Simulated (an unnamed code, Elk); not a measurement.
# MgB2 (P6/mmm): two all-electron programs compared

```yaml
crystal:
  lattice:
    - [3.08500, 0.00000, 0.00000]
    - [-1.54250, 2.67169, 0.00000]
    - [0.00000, 0.00000, 3.52300]
  atoms:
    - { symbol: Mg, position: [0.00000, 0.00000, 0.00000] }
    - { symbol: B, position: [0.33333, 0.66667, 0.50000] }
    - { symbol: B, position: [0.66667, 0.33333, 0.50000] }
```

Cell and positions are as listed in the database, not relaxed. Both programs use PBEsol, scalar-relativistic bands, a 8×8×6 mesh for the density and a 14×14×10 mesh for the levels. Elk 11.2.3 with local patches: APW+lo, RKmax 7.5, extra and conduction local orbitals on the fine mesh. The unnamed code: LAPW with a basis error target of 1 meV/atom.

How do the interband spectra along x compare, as means of ε₂ over windows of 3 eV (independent particles; Gaussian lines of σ = 0.15 eV in the unnamed code, Lorentzian lines of half width 0.14 eV in Elk)?

| window (eV) | Elk | unnamed code | unnamed code/Elk |
| --- | --- | --- | --- |
| 3 to 6 | 3.35 | 3.10 | 0.93 |
| 6 to 9 | 8.78 | 9.27 | 1.06 |
| 9 to 12 | 2.69 | 2.67 | 0.99 |
| 12 to 15 | 1.06 | 1.03 | 0.97 |
| 15 to 18 | 0.52 | 0.50 | 0.96 |
| 18 to 21 | 0.26 | 0.25 | 0.94 |
| 21 to 24 | 0.18 | 0.17 | 0.96 |
| 24 to 27 | 0.12 | 0.12 | 0.96 |

Lorentzian tails move some weight between windows, most of all next to a gap or a strong peak.

And the Drude plasma energy along x?

Elk's sum at the mesh points (smearing 0.14 eV) gives 7.23 eV, the unnamed code's at the mesh points (smearing 0.027 eV) 8.00 eV, and a sum over the unnamed code's slopes with each state quadratic over its cell 7.29 eV. Sums at mesh points hang on mesh and smearing, so their spread is mostly sampling and not basis.

Known limits: coarse k mesh; these sums move with the mesh, by several per cent and more for small sheets.

Wall time with 3 atoms in the input: PBEsol band structure in the unnamed code, 64 s on one thread, on Arm Neoverse V1. The hosts were shared, so the times are rough. The unnamed code was a development build.
